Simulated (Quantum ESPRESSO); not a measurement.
# Ag2Pt3 in Quantum ESPRESSO: further runs, part 2 of 3

Quantum ESPRESSO 7.5. The steps go on from the part before.

### Step 3. Work function, PBE

File pw.in:

```
&CONTROL
  calculation = 'scf'
  prefix = 'pwscf'
  outdir = './tmp'
  pseudo_dir = './pseudo'
  tprnfor = .true.
  disk_io = 'low'
  tefield = .true.
  dipfield = .true.
/
&SYSTEM
  ibrav = 0
  celldm(1) = 8
  nat = 5
  ntyp = 2
  ecutwfc = 84
  nbnd = 60
  occupations = 'smearing'
  smearing = 'fd'
  degauss = 0.00367493
  edir = 3
  emaxpos = 0.9796
  eopreg = 0.0407
  eamp = 0
/
&ELECTRONS
  conv_thr = 5d-09
  electron_maxstep = 150
  mixing_beta = 0.3
  mixing_mode = 'local-TF'
/
ATOMIC_SPECIES
Pt   195.0840 Pt.upf
Ag   107.8682 Ag.upf
CELL_PARAMETERS alat
  0.6573995316931   0.0000000000000   0.0000000000000
 -0.3286997658365   0.5693246948764   0.0000000000000
  0.0000000000000   0.0000000000000   5.8085960745642
ATOMIC_POSITIONS crystal
Pt     0.6666666700    0.3333333400    0.3049993870
Ag     0.0000000000    0.0000000000    0.4024996935
Pt     0.6666666700    0.3333333400    0.5000000000
Ag     0.0000000000    0.0000000000    0.5975003065
Pt     0.6666666700    0.3333333400    0.6950006130
K_POINTS automatic
11 11 1 0 0 0
```

File pp_density.in:

```
&INPUTPP
  prefix = 'pwscf'
  outdir = './tmp'
  filplot = 'density.dat'
  plot_num = 0
/
&PLOT
  nfile = 1
  filepp(1) = 'density.dat'
  iflag = 3
  output_format = 6
  fileout = 'density.cube'
/
```

File pp_potential.in:

```
&INPUTPP
  prefix = 'pwscf'
  outdir = './tmp'
  filplot = 'potential.dat'
  plot_num = 11
/
&PLOT
  nfile = 1
  filepp(1) = 'potential.dat'
  iflag = 3
  output_format = 6
  fileout = 'potential.cube'
/
```

File pp_elf.in:

```
&INPUTPP
  prefix = 'pwscf'
  outdir = './tmp'
  filplot = 'elf.dat'
  plot_num = 8
/
&PLOT
  nfile = 1
  filepp(1) = 'elf.dat'
  iflag = 3
  output_format = 6
  fileout = 'elf.cube'
/
```

Potentials or basis: PseudoDojo 0.4.1 SR PBE standard.

Run with:

```
$ OMP_NUM_THREADS=1 mpirun -n 2 pw.x -nk 2 -in pw.in > pw.out
$ OMP_NUM_THREADS=1 mpirun -n 1 pp.x -in pp_density.in > pp_density.out
$ OMP_NUM_THREADS=1 mpirun -n 1 pp.x -in pp_potential.in > pp_potential.out
$ OMP_NUM_THREADS=1 mpirun -n 1 pp.x -in pp_elf.in > pp_elf.out
```

pw.out:

```text
This program is part of the open-source Quantum ESPRESSO suite
     for quantum simulation of materials; please cite
         "P. Giannozzi et al., J. Phys.:Condens. Matter 21 395502 (2009);
         "P. Giannozzi et al., J. Phys.:Condens. Matter 29 465901 (2017);
         "P. Giannozzi et al., J. Chem. Phys. 152 154105 (2020);
     in publications or presentations arising from this work. More details at

     Presently no symmetry can be used with electric field

     K-points division:     npool     =       2
     Subspace diagonalization in iterative solution of the eigenvalue problem:
     a serial algorithm will be used

     G-vector sticks info
     --------------------
     sticks:   dense  smooth     PW     G-vecs:    dense   smooth      PW
     Sum         649     649    199               116047   116047   20365

     Using Slab Decomposition

     bravais-lattice index     =            0
     lattice parameter (alat)  =       8.0000  a.u.
     unit-cell volume          =    1113.0907 (a.u.)^3
     number of atoms/cell      =            5
     number of atomic types    =            2
     number of electrons       =        92.00
     number of Kohn-Sham states=           60
     kinetic-energy cutoff     =      84.0000  Ry
     charge density cutoff     =     336.0000  Ry
     scf convergence threshold =      5.0E-09
     mixing beta               =       0.3000
     number of iterations used =            8  local-TF  mixing
     Exchange-correlation= PBE
                           (   1   4   3   4   0   0   0)

     celldm(1)=   8.000000  celldm(2)=   0.000000  celldm(3)=   0.000000
     celldm(4)=   0.000000  celldm(5)=   0.000000  celldm(6)=   0.000000

     crystal axes: (cart. coord. in units of alat)
               a(1) = (   0.657400   0.000000   0.000000 )
               a(2) = (  -0.328700   0.569325   0.000000 )
               a(3) = (   0.000000   0.000000   5.808596 )

     reciprocal axes: (cart. coord. in units 2 pi/alat)
               b(1) = (  1.521145  0.878233 -0.000000 )
               b(2) = (  0.000000  1.756467  0.000000 )
               b(3) = (  0.000000 -0.000000  0.172159 )

     PseudoPot. # 1 for Pt read from file:
     Pt.upf
     Pseudo is Norm-conserving + core correction, Zval = 18.0
     Generated using ONCVPSP code by D. R. Hamann
     Using radial grid of 1374 points,  8 beta functions with:
                l(1) =   0
                l(2) =   0
                l(3) =   1
                l(4) =   1
                l(5) =   2
                l(6) =   2
                l(7) =   3
                l(8) =   3

     PseudoPot. # 2 for Ag read from file:
     Ag.upf
     Pseudo is Norm-conserving + core correction, Zval = 19.0
     Generated using ONCVPSP code by D. R. Hamann
     Using radial grid of 1538 points,  6 beta functions with:
                l(1) =   0
                l(2) =   0
                l(3) =   1
                l(4) =   1
                l(5) =   2
                l(6) =   2

     atomic species   valence    mass     pseudopotential
     Pt               18.00   195.08400     Pt( 1.00)
     Ag               19.00   107.86820     Ag( 1.00)

     No symmetry found

   Cartesian axes

     site n.     atom                  positions (alat units)
         1        Pt     tau(   1) = (   0.3286998   0.1897749   1.7716182  )
         2        Ag     tau(   2) = (   0.0000000   0.0000000   2.3379581  )
         3        Pt     tau(   3) = (   0.3286998   0.1897749   2.9042980  )
         4        Ag     tau(   4) = (   0.0000000   0.0000000   3.4706379  )
         5        Pt     tau(   5) = (   0.3286998   0.1897749   4.0369778  )

     number of k points=    61  Fermi-Dirac smearing, width (Ry)=  0.0037
                       cart. coord. in units 2pi/alat
        k(    1) = (   0.0000000   0.0000000   0.0000000), wk =   0.0165289
        k(    2) = (   0.0000000   0.1596788   0.0000000), wk =   0.0330579
        k(    3) = (   0.0000000   0.3193576   0.0000000), wk =   0.0330579
        k(    4) = (   0.0000000   0.4790364   0.0000000), wk =   0.0330579
        k(    5) = (   0.0000000   0.6387152   0.0000000), wk =   0.0330579
        k(    6) = (   0.0000000   0.7983941   0.0000000), wk =   0.0330579
[... 53 lines left out ...]
        k(   60) = (   0.6914295   0.0798394   0.0000000), wk =   0.0330579
        k(   61) = (   0.6914295   0.2395182   0.0000000), wk =   0.0330579

     Dense  grid:   116047 G-vectors     FFT dimensions: (  32,  32, 288)

     Initial potential from superposition of free atoms

     starting charge      91.9986, renormalised to      92.0000

     negative rho (up, down):  1.515E-05 0.000E+00

     Adding external electric field

     Computed dipole along edir(3) :
        Dipole               -0.0000 Ry au,         -0.0000 Debye
        Dipole field         -0.0000 Ry au,

        Potential amp.        0.0000 Ry
        Total length         44.5775 bohr

     Starting wfcs are   50 randomized atomic wfcs +   10 random wfcs

     Self-consistent Calculation

     iteration #  1     ecut=    84.00 Ry     beta= 0.30
     Davidson diagonalization with overlap
     ethr =  1.00E-02,  avg # of iterations =  7.2

     Threshold (ethr) on eigenvalues was too large:
     Diagonalizing with lowered threshold

     Davidson diagonalization with overlap
     ethr =  3.80E-04,  avg # of iterations =  1.8

     negative rho (up, down):  1.838E-04 0.000E+00

     Adding external electric field

     Computed dipole along edir(3) :
        Dipole                0.0000 Ry au,          0.0000 Debye
        Dipole field          0.0000 Ry au,

        Potential amp.       -0.0000 Ry
        Total length         44.5775 bohr

     total energy              =   -1403.61056357 Ry
     estimated scf accuracy    <       0.35594423 Ry

     iteration #  2     ecut=    84.00 Ry     beta= 0.30
     Davidson diagonalization with overlap
     ethr =  3.87E-04,  avg # of iterations =  1.0
[... 213 lines left out ...]
     iteration # 14     ecut=    84.00 Ry     beta= 0.30
     Davidson diagonalization with overlap
     ethr =  2.41E-11,  avg # of iterations =  3.2

     Adding external electric field

     Computed dipole along edir(3) :
        Dipole               -0.0001 Ry au,         -0.0002 Debye
        Dipole field         -0.0000 Ry au,

        Potential amp.        0.0001 Ry
        Total length         44.5775 bohr

     End of self-consistent calculation

          k = 0.0000 0.0000 0.0000 ( 14577 PWs)   bands (ev):

   -91.1631 -90.9611 -90.9611 -84.6729 -84.6729 -48.1292 -48.1273 -48.0738
   -48.0738 -48.0737 -48.0737 -45.2164 -45.2164 -45.1428 -45.0885 -45.0885
   -45.0885 -45.0885 -44.7519 -44.7519  -1.4651  -0.6611  -0.3338   0.6020
     0.6236   2.5442   2.5442   2.5699   2.5699   2.7302   2.7798   3.4698
     3.4698   3.6311   3.6311   3.7932   4.1073   4.1073   4.2939   4.2939
     4.4429   4.4429   4.7802   6.3085   6.3085   6.6295   6.6295   6.6303
     6.6303   6.8217   7.4624  12.0839  12.6260  12.8915  14.2048  14.8618
    16.7299  17.3077  19.8721  20.4237

          k = 0.0000 0.1597 0.0000 ( 14537 PWs)   bands (ev):

   -91.1615 -90.9595 -90.9595 -84.6713 -84.6713 -48.1271 -48.1254 -48.0892
   -48.0892 -48.0776 -48.0776 -45.2441 -45.2232 -45.1395 -45.1162 -45.1162
   -45.0954 -45.0954 -44.7485 -44.7485  -1.1865  -0.3794  -0.0425   0.8063
     0.8480   2.4517   2.4523   2.6829   2.7103   2.7325   2.8697   3.1010
     3.3411   3.5196   3.6204   3.8843   3.9977   4.1162   4.3136   4.4661
     4.5761   4.5810   4.7846   5.8558   5.8765   6.2703   6.5573   6.5863
     6.5879   7.6701   8.4362  12.2366  12.8364  13.0710  14.4337  15.0442
    16.9740  17.5041  20.1082  20.5912
[... 630 lines left out ...]
   -91.1438 -90.9418 -90.9418 -84.6545 -84.6544 -48.2287 -48.2284 -48.1419
   -48.1419 -48.1053 -48.1051 -45.4918 -45.3633 -45.3633 -45.3375 -45.2094
   -45.2094 -45.1036 -44.7122 -44.7122   1.2840   1.4812   1.5909   1.6826
     1.7907   1.9370   2.4727   2.5663   2.6805   2.8193   2.9702   3.0872
     3.3151   3.9532   4.0874   4.2705   4.2950   4.6856   4.8199   5.1631
     5.4092   5.6882   5.7192   5.8981   6.2539   8.0356   8.1991   8.7914
     9.7413  11.5040  14.1888  14.4361  15.3545  15.4553  16.2628  16.6165
    16.7255  16.8862  17.3191  18.0563

          k = 0.6914 0.2395 0.0000 ( 14457 PWs)   bands (ev):

   -91.1434 -90.9413 -90.9413 -84.6540 -84.6540 -48.2483 -48.2479 -48.1273
   -48.1273 -48.1048 -48.1045 -45.5264 -45.3978 -45.3978 -45.3113 -45.1833
   -45.1833 -45.1026 -44.7113 -44.7113   0.9215   1.0490   1.0685   1.2917
     1.4761   1.8428   2.1158   2.1860   2.7034   2.9832   3.2020   3.6727
     3.6953   3.8380   4.2532   4.5894   5.0191   5.5317   5.6242   5.7461
     5.9199   5.9799   6.0595   6.1017   6.3953   7.8692   8.0126   8.5104
     9.5518  11.2746  13.3129  13.8462  14.4272  14.7091  15.5311  15.8751
    16.9742  17.0668  17.7929  18.5732

     the Fermi energy is     6.8008 ev

!    total energy              =   -1403.57028740 Ry
     estimated scf accuracy    <          3.0E-09 Ry
     smearing contrib. (-TS)   =      -0.00255877 Ry
     internal energy E=F+TS    =   -1403.56772863 Ry

     The total energy is F=E-TS. E is the sum of the following terms:
     one-electron contribution =   -9781.27684482 Ry
     hartree contribution      =    4903.80457020 Ry
     xc contribution           =    -235.17203716 Ry
     ewald contribution        =    3709.07658316 Ry
     electric field correction =       0.00000000 Ry

     convergence has been achieved in  14 iterations

     Forces acting on atoms (cartesian axes, Ry/au):

     atom    1 type  1   force =     0.00000000   -0.00000001   -0.00105680
     atom    2 type  2   force =     0.00000005   -0.00000002   -0.00364256
     atom    3 type  1   force =    -0.00000001   -0.00000004    0.00000009
     atom    4 type  2   force =     0.00000001    0.00000002    0.00364251
     atom    5 type  1   force =    -0.00000005    0.00000005    0.00105676

     Total force =     0.005364     Total SCF correction =     0.000186

=------------------------------------------------------------------------------=
   JOB DONE.
=------------------------------------------------------------------------------=
```

Run time: 8.5 min. Hardware: 2 MPI ranks of Arm Neoverse V2, shared host; peak memory 1.3 GiB.

What came out:

```
Free energy                     : -19096.5466 eV
Largest force                   : 0.094 eV/Å
Band gap on the k mesh          : none (metal or under the smearing width)
Dipole across the slab          : 0.00 D
Work function of the upper face : 5.80 eV
Work function of the lower face : 5.80 eV
```

Forces on the atoms (eV/Å):
```
Pt   0.000  0.000 -0.027
Ag   0.000  0.000 -0.094
Pt   0.000  0.000  0.000
Ag   0.000  0.000  0.094
Pt   0.000  0.000  0.027
```

(Continued in part 3 of 3.)
